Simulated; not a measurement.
## How far is PAW off for CsAu?

```yaml
crystal:
  lattice:
    - [4.25800, 0.00000, 0.00000]
    - [0.00000, 4.25800, 0.00000]
    - [0.00000, 0.00000, 4.25800]
  atoms:
    - { symbol: Cs, position: [0.50000, 0.50000, 0.50000] }
    - { symbol: Au, position: [0.00000, 0.00000, 0.00000] }
```

Atoms are numbered in the order listed.

The conventional cell has a = 4.258 Å, b = 4.258 Å, c = 4.258 Å, α = 90.00°, β = 90.00°, γ = 90.00°. Around Cs (atom 1) lie 8 Au at 3.69 Å. Au (atom 2) has 8 Cs at 3.69 Å as nearest neighbours.

Structure: COD 1517937, as refined from experiment and not relaxed.

Spin–orbit coupling is left out, though it moves levels of the heavy atoms by tenths of an eV or more.

Levels of theory: DFT, PBEsol, PAW with the program's default frozen-core files, scalar-relativistic; DFT, PBEsol, all-electron PAW with datasets made for the crystal, scalar-relativistic; DFT, PBEsol, all-electron LAPW, scalar-relativistic.

For PAW: a Γ-centred 10×10×10 k mesh, Fermi–Dirac smearing of 0.05 eV, cutoff 420 eV, no spin polarisation; the PAW files were made with PBE, and the program remakes their frozen cores for this functional. The crystal-made all-electron datasets (AE datasets) take a cutoff of 240 eV at this cell. LAPW targets a basis error of 0.5 meV/atom. The runs share mesh, smearing and spin set-up. Plane-wave (PAW) pressures include the program's estimate of the Pulay term.

Stress and pressure are positive in compression.

Levels count from the top of the valence band.

```
                      quantity     PAW  AE datasets    LAPW
                pressure (GPa)   -0.86        -0.86   -0.86
                 band gap (eV)   0.890        0.892   0.892
highest filled level at M (eV)  -1.151       -1.150  -1.150
  lowest empty level at M (eV)   3.499        3.502   3.502
highest filled level at X (eV)  -0.887       -0.886  -0.886
  lowest empty level at X (eV)   0.890        0.892   0.892
highest filled level at R (eV)   0.000        0.000   0.000
  lowest empty level at R (eV)   1.527        1.529   1.529
```

PAW's pressure differs from the LAPW value by about 0.01 GPa or less. Datasets made for the crystal and LAPW share parts of one code, so their agreement isn't an independent check.

Run times: 3 timed runs behind this (inputs of 2 atoms) took 15 to 30 s of wall time each, on one thread of Arm Neoverse V2. Launch command: `dft run input.yaml --threads 1 --pin off --max-ram 3072MiB --backend cpu --events-out ev --progress --plain --runs-dir out`. The hosts were shared, so the times are rough. The program was a development build.
